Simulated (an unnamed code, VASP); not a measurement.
# Two plane-wave programs on TlCl

File INCAR:

```
SYSTEM = TlCl
PREC = Accurate
ENCUT = 520
EDIFF = 1E-7
ISMEAR = -1
SIGMA = 0.05
LREAL = .FALSE.
LASPH = .TRUE.
NELM = 60
ALGO = Normal
ISIF = 2
LWAVE = .FALSE.
LCHARG = .FALSE.
GGA = PE
NBANDS = 17
```

The input KPOINTS:

```
regular mesh
0
G
  7 7 7
  0 0 0
```

Contents of POSCAR:

```
TlCl
1.0
    0.0000000000      3.1538272051      3.1538272051
    3.1538272051      0.0000000000      3.1538272051
    3.1538272051      3.1538272051      0.0000000000
Tl Cl
1 1
Direct
    0.0000000000      0.0000000000      0.0000000000
    0.5000000000      0.5000000000      0.5000000000
```

Contents of input.yaml:

```yaml
crystal:
  lattice:
    - [0.0, 3.1538272051, 3.1538272051]
    - [3.1538272051, 0.0, 3.1538272051]
    - [3.1538272051, 3.1538272051, 0.0]
  atoms:
    - { symbol: Tl, position: [0.0, 0.0, 0.0] }
    - { symbol: Cl, position: [0.5, 0.5, 0.5] }
hamiltonian:
  xc: pbe
  pseudopotentials: { kind: paw }
kpoints:
  mp_grid: { grid: [7, 7, 7] }
scf:
  occupations: { method: fermi_dirac, width: 0.05 }
output:
  forces: true
  stress: true
  eigenvalues: true
```

Change from the starting cell: volume scaled by 0.94.

Alike in both runs: task single point; functional PBE; k mesh 7 × 7 × 7; occupations fermi-dirac, width 0.05 eV; no spin polarisation.

|  | VASP | unnamed code |
| --- | --- | --- |
| version | VASP 6.6.1 | unnamed code |
| potentials or method | VASP PAW PBE potentials, release 64 (Tl_d, Cl) | unnamed-code PAW |
| plane-wave cutoff (eV) | 520 | 420 |
| valence electrons in the cell | 20 | 20 |

The unnamed code gave:

| Quantity | Value |
| --- | --- |
| gap on the k mesh at the Fermi level (eV) | 2.54 |
| least direct gap on the mesh (eV) | 2.54 |
| pressure (GPa) | 2.5 |

**Question.** What did VASP give for the same quantities?

**Answer.** gap on the k mesh at the Fermi level (eV): 2.54; least direct gap on the mesh (eV): 2.54; pressure (GPa): 2.4.

Caveats: spin-orbit coupling is left out, which as a rule narrows the gap of such compounds by several tenths of an eV; an odd mesh through Γ misses points on the zone boundary, where band edges often lie (VASP); odd divisions of the mesh miss points on the zone boundary, where band edges often lie, so the gap on the mesh can be too wide (unnamed code).

How long it took:

- unnamed code: 0.69 s of wall time on 2 threads of an Arm Neoverse V1, started by `dft run input.yaml --threads 2 --pin off --max-ram 5120MiB --backend cpu --events-out ev --progress --plain --runs-dir out`.

Each run was timed once on a shared host, so it is rough. A run may also have computed things that aren't shown. The unnamed code was a development build.
